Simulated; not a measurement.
# Sb (Im-3m): further runs

The runs below take Sb through relaxation of cell and atoms, with PBEsol.

All numbers are computed with an electronic-structure code; they aren't measurements. Logs are shortened: lines on timing, memory, paths and dates and some standing lists are left out, and cuts for length are marked.

### Step 1. The structure

It takes space group Im-3m (No. 229, cubic). The conventional cell has a = 3.743 Å, b = 3.743 Å, c = 3.743 Å, α = 90.00°, β = 90.00°, γ = 90.00°. Sb (site symmetry m-3m) is surrounded by 8 Sb at 3.24 Å.

This isn't the form of Sb at room conditions, which is rhombohedral.

### Step 2. Relaxation of cell and atoms, PBEsol, target pressure 10 GPa, at which the enthalpy is minimised

Input file input.yaml:

```yaml
crystal:
  lattice:
    - [-1.8713408863, 1.8713408863, 1.8713408863]
    - [1.8713408863, -1.8713408863, 1.8713408863]
    - [1.8713408863, 1.8713408863, -1.8713408863]
  atoms:
    - { symbol: Sb, position: [0.0, 0.0, 0.0] }
kpoints:
  mp_grid: { grid: [10, 10, 10] }
scf:
  occupations: { method: fermi_dirac, width: 0.05 }
hamiltonian:
  xc: pbesol
  pseudopotentials: { kind: all_electron, lapw: { basis_error: 0.001 } }
output:
  forces: true
  stress: true
relax:
  f_tol: 0.02
  max_steps: 60
  cell: { p_target: 10 }
```

Potentials or basis: all-electron LAPW, scalar-relativistic.

The run is started by

```bash
> dft run input.yaml --threads 1 --pin off --max-ram 3072MiB --backend cpu --events-out ev --progress --plain --runs-dir out
```

The program printed:

```text
Warning: RAYON_NUM_THREADS=1 ignored (pool sized by the plan → 1); use --threads N
The last accepted step is kept in <dir> (removed where the run ends without a failure and the disk answers)
LAPW: plane waves up to 7.003 Å⁻¹, error target 1.0e-3 eV per atom; small_component_spin mean_spin; Sb in spheres of 1.572 Å, 23 of its electrons in bands, Dirac shells [] (how accurate: hamiltonian.pseudopotentials.lapw.basis_error, Limitations)
Engine: dft, x86_64-unknown-linux-gnu
Pseudopotentials: kind: all_electron
Pseudopotential: Sb, LAPW, valence charge 23, lapw/all_electron/scalar/gaussian/Sb, Koelling and Harmon's equation, gaussian nucleus
Functional definition: PBEsol
  exchange = pbesol_x
  correlation = pbesol_c
Crystal: 1 atoms, lattice volume = 26.213 Å³
Basis set: ecut = 186.86331145015384 eV, 141 PW (Γ), exchange–correlation at level 2
Bands: 16, of which v1, the nominal top of the filled ones, is band 12 counted from 1 (11 counted from 0)
Symmetry: 48 space group operations
Space group: Im-3m (ITA 229), of the structure as read, at distance tolerance 3.0e-5 Å
k-points: 47 of 1000
Non-local potential: Sb, projectors of the file, none
Initial density: superposition of atomic densities (chi_scale 0.1, normalization cell)
Initial wavefunctions: plane waves of lowest kinetic energy (no species holds an atomic orbital)
Functional: x = pbesol(κ = 0.804, μ = 0.12345679012345678), c = pbesol(β = 0.046)
iter 1 solved again at ethr=2.97e-5 eV; its pass at ethr=1.00e-1 eV (dr2=6.83e-3 eV) is discarded
SCF iter   1: F=—  HF=-176291.632072 eV  |F-HF|=—  |Δ(HF+E_count)|=         —  Δρ=6.60e-3  dr2=6.88e-3  ethr=2.97e-5  ⟨swp⟩=3.6  Hψ=5398  notcnv=0
preconditioner: auto → Kerker (q_TF=auto, 2.669 Å⁻¹)  [metal: Δε(μ)=0.035 eV  Ē_g=12.631 eV  σ=0.050 eV  W_gap=0.17  n_scr=12 (ndim 8)  ℏωp=16.2 eV  f_vac=0.000  D(μ)=1.19/eV (n_scr^D=12)]
SCF iter   2: F=—  HF=-176291.624024 eV  |F-HF|=—  |Δ(HF+E_count)|=   8.05e-3  Δρ=4.05e-3  dr2=2.86e-3  ethr=2.97e-5  ⟨swp⟩=2.0  Hψ=2102  notcnv=0
SCF iter   3: F=—  HF=-176291.623400 eV  |F-HF|=—  |Δ(HF+E_count)|=   6.24e-4  Δρ=1.83e-3  dr2=6.99e-4  ethr=1.24e-5  ⟨swp⟩=2.0  Hψ=2101  notcnv=0  defer=1
SCF iter   4: F=—  HF=-176291.623436 eV  |F-HF|=—  |Δ(HF+E_count)|=   3.61e-5  Δρ=7.94e-4  dr2=1.55e-4  ethr=3.04e-6  ⟨swp⟩=2.0  Hψ=2101  notcnv=0  defer=1
iter 5 solved again at ethr=2.82e-8 eV; its pass at ethr=6.76e-7 eV (dr2=6.48e-6 eV) is discarded
SCF iter   5: F=—  HF=-176291.623497 eV  |F-HF|=—  |Δ(HF+E_count)|=   6.06e-5  Δρ=1.37e-4  dr2=6.46e-6  ethr=2.82e-8  ⟨swp⟩=2.0  Hψ=3588  notcnv=0
SCF iter   6: F=—  HF=-176291.623497 eV  |F-HF|=—  |Δ(HF+E_count)|=   2.26e-7  Δρ=5.26e-5  dr2=9.25e-7  ethr=2.81e-8  ⟨swp⟩=2.0  Hψ=2099  notcnv=0
SCF iter   7: F=-176291.623497 eV  HF=-176291.623497 eV  |F-HF|=4.89e-9  |Δ(HF+E_count)|=   1.67e-8  Δρ=1.11e-5  dr2=3.51e-8  ethr=4.02e-9  ⟨swp⟩=2.0  Hψ=2099  notcnv=0
SCF 1 converged in 7 iterations: F = -176291.623497 eV  dr2 = 3.51e-8
relax step   1: F+E_penalty+E_count = -176291.62349680 eV  Δ(F+E_penalty+E_count) = +0.000e0 eV  max|allowed force component| = 0.000e0 eV/Å  Δτ_max = 0.0000 Å  P = +0.003 GPa  Ω = 26.213 Å³  (7 SCF iters, accepted)
[... 28 lines left out ...]
Basis set: ecut = 201.9291466762087 eV, 141 PW (Γ), exchange–correlation at level 2
iter 1 solved again at ethr=1.64e-9 eV; its pass at ethr=1.00e-1 eV (dr2=3.76e-7 eV) is discarded
SCF iter   1: F=—  HF=-176291.542575 eV  |F-HF|=—  |Δ(HF+E_count)|=         —  Δρ=6.76e-5  dr2=1.02e-6  ethr=1.64e-9  ⟨swp⟩=6.0  Hψ=4632  notcnv=0
preconditioner: auto → Kerker (q_TF=auto, 2.722 Å⁻¹)  [metal: Δε(μ)=0.015 eV  Ē_g=29.116 eV  σ=0.050 eV  W_gap=0.08  n_scr=12 (ndim 8)  ℏωp=29.8 eV  f_vac=0.000  D(μ)=1.10/eV (n_scr^D=12)]
SCF iter   2: F=—  HF=-176291.542575 eV  |F-HF|=—  |Δ(HF+E_count)|=   2.59e-8  Δρ=4.79e-5  dr2=5.43e-7  ethr=1.64e-9  ⟨swp⟩=2.0  Hψ=2098  notcnv=0
iter 3 solved again at ethr=1.61e-10 eV; its pass at ethr=1.64e-9 eV (dr2=3.70e-8 eV) is discarded
SCF iter   3: F=-176291.542575 eV  HF=-176291.542575 eV  |F-HF|=5.82e-11  |Δ(HF+E_count)|=   4.77e-9  Δρ=1.08e-5  dr2=3.70e-8  ethr=1.61e-10  ⟨swp⟩=2.0  Hψ=3585  notcnv=0
SCF 4 converged in 3 iterations: F = -176291.542575 eV  dr2 = 3.70e-8
relax step   4: F+E_penalty+E_count = -176291.54257468 eV  Δ(F+E_penalty+E_count) = +8.409e-3 eV  max|allowed force component| = 0.000e0 eV/Å  Δτ_max = 0.0000 Å  P = +9.963 GPa  Ω = 23.335 Å³  (3 SCF iters, accepted)
iter 1 solved again at ethr=2.04e-11 eV; its pass at ethr=1.00e-1 eV (dr2=4.69e-9 eV) is discarded
SCF iter   1: F=—  HF=-176291.542575 eV  |F-HF|=—  |Δ(HF+E_count)|=         —  Δρ=8.91e-6  dr2=1.83e-8  ethr=2.04e-11  ⟨swp⟩=6.7  Hψ=5817  notcnv=0  reapply=30
preconditioner: auto → Kerker (q_TF=auto, 2.722 Å⁻¹)  [metal: Δε(μ)=0.015 eV  Ē_g=29.115 eV  σ=0.050 eV  W_gap=0.08  n_scr=12 (ndim 8)  ℏωp=29.8 eV  f_vac=0.000  D(μ)=1.10/eV (n_scr^D=12)]
SCF iter   2: F=-176291.542575 eV  HF=-176291.542575 eV  |F-HF|=9.60e-10  |Δ(HF+E_count)|=   9.11e-9  Δρ=6.21e-6  dr2=9.42e-9  ethr=2.04e-11  ⟨swp⟩=2.0  Hψ=2098  notcnv=0
SCF 5 converged in 2 iterations: F = -176291.542575 eV  dr2 = 9.42e-9
relax step   5: F+E_penalty+E_count = -176291.54257506 eV  Δ(F+E_penalty+E_count) = -3.787e-7 eV  max|allowed force component| = 0.000e0 eV/Å  Δτ_max = 0.0000 Å  P = +9.963 GPa  Ω = 23.335 Å³  stress off target by 3.66e-2 GPa  SCF on the basis re-selected at this cell (its energy is not comparable with the rows above)  (2 SCF iters)
basis re-selected at this cell: Δ(F+E_penalty+E_count) = -3.787e-7 eV, ΔP = +0.000 GPa vs the last step (what re-selecting the basis moved, after the strain that the cell walked since its last selection, with what the two solves' SCF thresholds leave and, on support functions, any second-order correction that the steps lacked; it is no measure of the basis error at this ecutwfc). This SCF's stress stands 3.66e-2 GPa from its target on what of the cell is left free (relax.cell.stress_tol is 5.00e-2 GPa) and its largest allowed force component is 0.00e0 eV/Å (relax.f_tol is 2.00e-2 eV/Å): within both
SCF converged after 2 iterations
Free energy (F): -176291.542575 eV
Harris-Foulkes:  -176291.542575 eV  (|F-HF|=9.60e-10)
Internal energy: -176291.533847 eV  (E = F + TS)
E sigma→0 (E₀):  -176291.538211 eV
Entropy (-TS):   -0.008728 eV (-8.728 meV/atom)
Fermi energy:    17.315381 eV
--- Per-component energies (eV) ---
  E_band       = -793.584558
  E_kinetic    = 185780.269791
  E_xc         = -4567.692028
  E_electrostatic = -357504.111610  (all electrons and nuclei)
  E_smearing   = -0.008728  (= −TS)
  E_closure    = 0.000000  (closes the sum)
  E_atoms      = -176287.264445  (free atoms, spherical and without spin; not in F)
  Σ components = -176291.542575   (vs F -176291.542575, Δ=0.00e0)
  Basis errors (estimates in eV, not in F): energy 3.3e-4 per atom: plane waves 3.2e-4 (1.7e-4 summed), levels above the bands 1.3e-87, relativity 6.0e-9, radial functions 3.7e-6, core shells 1.0e-9; eigenvalues (radial functions only) 4.2e-5; not estimated: angular momenta, meshes, grids; target (lapw.basis_error) 1.0e-3; muffin-tin radii Sb 1.512 Å
--- Forces (eV/Å), atoms counted from 1 ---
  atom   1  Sb    -0.00000000     0.00000000    -0.00000000
  max |Σ_I F_I| component: 3.04e-31 eV/Å
--- Stress (GPa, compression-positive) ---
        9.963398       0.000000       0.000000
        0.000000       9.963398       0.000000
        0.000000       0.000000       9.963398
  P = ⅓ Tr σ = 9.9634 GPa (99.634 kbar)
--- Relaxed structure (4 steps of the walk, 4 accepted, 1 SCFs on fresh bases) ---
  F+E_penalty+E_count = -176291.54257506 eV   max|allowed force component| = 0.000e0 eV/Å   (the final SCF, on the basis selected at the relaxed cell)
  cell:  # Å, volume = 23.3349 Å³
    - [-1.8001778838250266, 1.8001778838250266, 1.8001778838250266]
    - [1.8001778838250266, -1.8001778838250266, 1.8001778838250266]
    - [1.8001778838250266, 1.8001778838250266, -1.8001778838250266]
  atoms:
    - { symbol: Sb, position: [0.0, 0.0, 0.0] }
```

It took 4.2 s on 1 thread of AMD EPYC 9R45 (Zen 5), shared host; peak memory 0.3 GiB.

What came out:

```yaml
Free_energy: -176291.5426 eV
Relaxed_volume: 23.33 Å³/atom
Relaxed_cell: a = 3.118 Å, b = 3.118 Å, c = 3.118 Å, α = 109.47°, β = 109.47°, γ = 109.47°
Space_group_after_relaxing_to_0.05_Å: Im-3m (No. 229)
Energy_change_on_relaxing_the_enthalpy_is_what_falls: +80.9 meV/atom
Ionic_steps: 5
Pressure_after_relaxing: 10.0 GPa
```

The path:
```tsv
step	energy change (eV)	largest force (eV/Å)	volume (Å³)
1	0.0000	0.0000	26.21
2	0.1380	0.0000	22.56
3	0.0725	0.0000	23.47
4	0.0809	0.0000	23.33
5	0.0809	0.0000	23.33
```

Final structure:
```yaml
crystal:
  lattice:
    - [-1.80018, 1.80018, 1.80018]
    - [1.80018, -1.80018, 1.80018]
    - [1.80018, 1.80018, -1.80018]
  atoms:
    - { symbol: Sb, position: [0.00000, 0.00000, 0.00000] }
```

Spin-orbit coupling is left out, which matters for the levels of Sb.

### Step 3. Relaxation of cell and atoms, PBEsol, target pressure 20 GPa, at which the enthalpy is minimised

input.yaml: that of step 2 with these lines changed.

```diff
@@ -20,2 +20,2 @@
   max_steps: 60
-  cell: { p_target: 10 }
+  cell: { p_target: 20 }
```

Potentials or basis: all-electron LAPW, scalar-relativistic.

The run is started by

```bash
> dft run input.yaml --threads 1 --pin off --max-ram 3072MiB --backend cpu --events-out ev --progress --plain --runs-dir out
```

The program printed:

```text
Warning: RAYON_NUM_THREADS=1 ignored (pool sized by the plan → 1); use --threads N
The last accepted step is kept in <dir> (removed where the run ends without a failure and the disk answers)
LAPW: plane waves up to 7.003 Å⁻¹, error target 1.0e-3 eV per atom; small_component_spin mean_spin; Sb in spheres of 1.572 Å, 23 of its electrons in bands, Dirac shells [] (how accurate: hamiltonian.pseudopotentials.lapw.basis_error, Limitations)
Engine: dft, x86_64-unknown-linux-gnu
Pseudopotentials: kind: all_electron
Pseudopotential: Sb, LAPW, valence charge 23, lapw/all_electron/scalar/gaussian/Sb, Koelling and Harmon's equation, gaussian nucleus
Functional definition: PBEsol
  exchange = pbesol_x
  correlation = pbesol_c
Crystal: 1 atoms, lattice volume = 26.213 Å³
Basis set: ecut = 186.86331145015384 eV, 141 PW (Γ), exchange–correlation at level 2
Bands: 16, of which v1, the nominal top of the filled ones, is band 12 counted from 1 (11 counted from 0)
Symmetry: 48 space group operations
Space group: Im-3m (ITA 229), of the structure as read, at distance tolerance 3.0e-5 Å
k-points: 47 of 1000
Non-local potential: Sb, projectors of the file, none
Initial density: superposition of atomic densities (chi_scale 0.1, normalization cell)
[... 72 lines left out ...]
Entropy (-TS):   -0.009354 eV (-9.354 meV/atom)
Fermi energy:    19.107608 eV
--- Per-component energies (eV) ---
  E_band       = -754.730167
  E_kinetic    = 185783.744055
  E_xc         = -4568.638605
  E_electrostatic = -357506.475467  (all electrons and nuclei)
  E_smearing   = -0.009354  (= −TS)
  E_closure    = 0.000000  (closes the sum)
  E_atoms      = -176287.264445  (free atoms, spherical and without spin; not in F)
  Σ components = -176291.379372   (vs F -176291.379372, Δ=0.00e0)
  Basis errors (estimates in eV, not in F): energy 3.8e-4 per atom: plane waves 3.7e-4 (2.0e-4 summed), levels above the bands 1.3e-89, relativity 1.5e-9, radial functions 4.3e-6, core shells 2.6e-9; eigenvalues (radial functions only) 3.8e-5; not estimated: angular momenta, meshes, grids; target (lapw.basis_error) 1.0e-3; muffin-tin radii Sb 1.473 Å
--- Forces (eV/Å), atoms counted from 1 ---
  atom   1  Sb    -0.00000000     0.00000000     0.00000000
  max |Σ_I F_I| component: 4.36e-31 eV/Å
--- Stress (GPa, compression-positive) ---
       19.997832      -0.000000      -0.000000
       -0.000000      19.997832       0.000000
       -0.000000       0.000000      19.997832
  P = ⅓ Tr σ = 19.9978 GPa (199.978 kbar)
--- Relaxed structure (5 steps of the walk, 5 accepted, 1 SCFs on fresh bases) ---
  F+E_penalty+E_count = -176291.37937172 eV   max|allowed force component| = 0.000e0 eV/Å   (the final SCF, on the basis selected at the relaxed cell)
  cell:  # Å, volume = 21.5534 Å³
    - [-1.7531487762550237, 1.7531487762550237, 1.7531487762550237]
    - [1.7531487762550237, -1.7531487762550237, 1.7531487762550237]
    - [1.7531487762550237, 1.7531487762550237, -1.7531487762550237]
  atoms:
    - { symbol: Sb, position: [0.0, 0.0, 0.0] }
```

It took 4.7 s on 1 thread of AMD EPYC 9R45 (Zen 5), shared host; peak memory 0.3 GiB.

What came out:

| Quantity | Value |
| --- | --- |
| Free energy | -176291.3794 eV |
| Relaxed volume | 21.55 Å³/atom |
| Relaxed cell | a = 3.037 Å, b = 3.037 Å, c = 3.037 Å, α = 109.47°, β = 109.47°, γ = 109.47° |
| Space group after relaxing (to 0.05 Å) | Im-3m (No. 229) |
| Energy change on relaxing (the enthalpy is what falls) | +244.1 meV/atom |
| Ionic steps | 6 |
| Pressure after relaxing | 20.0 GPa |

The path:
| step | energy change (eV) | largest force (eV/Å) | volume (Å³) |
| --- | --- | --- | --- |
| 1 | 0.0000 | 0.0000 | 26.21 |
| 2 | 0.1380 | 0.0000 | 22.56 |
| 3 | 0.2831 | 0.0000 | 21.26 |
| 4 | 0.2420 | 0.0000 | 21.57 |
| 5 | 0.2441 | 0.0000 | 21.55 |
| 6 | 0.2441 | 0.0000 | 21.55 |

Final structure:
```
Sb
1.0
    -1.75315    1.75315    1.75315
     1.75315   -1.75315    1.75315
     1.75315    1.75315   -1.75315
Sb
1
Cartesian
  0.0000 0.0000 0.0000
```

Caveat: the volume moved by over 15 %. Spin-orbit coupling is left out, which matters for the levels of Sb.
